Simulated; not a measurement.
## GeF4 (I-43m) at 2 levels of theory

One geometry, relaxed with PBE; plane waves with PAW potentials, scalar-relativistic. No spin polarisation. Gaps are the least over mesh and band path; pressure is positive in compression, and isn't given for hybrids.

```xyz
5
Lattice="-2.9154 2.9154 2.9154 2.9154 -2.9154 2.9154 2.9154 2.9154 -2.9154" Properties=species:S:1:pos:R:3 pbc="T T T"
Ge    0.0000    0.0000    0.0000
F     0.9895    0.9895    0.9895
F    -1.9260    1.9260    1.9260
F     1.9260    1.9260   -1.9260
F     1.9260   -1.9260    1.9260
```

```
level  cutoff (eV)  k mesh  gap (eV)  pressure (GPa)
  PBE          420   6×6×6      5.69             0.0
```

What comes out on the same cell with HSE06?

```json
{"level": "HSE06", "cutoff (eV)": "420", "k mesh": "4×4×4", "gap (eV)": "8.10", "pressure (GPa)": "-"}
```

The cell holds layers, chains or molecules and no dispersion correction was added, so their binding is poorly described.

It was relaxed from a cell as deposited in COD.

Wall-clock times with 5 atoms in the input, where recorded: PBE cell relaxation, 8 s; PBE single point, 60 s; HSE06 single point, 5 min. They ran on one thread of Arm Neoverse V2. Each time covers all that its run computed. The hosts were shared with other jobs. The program was a development build.
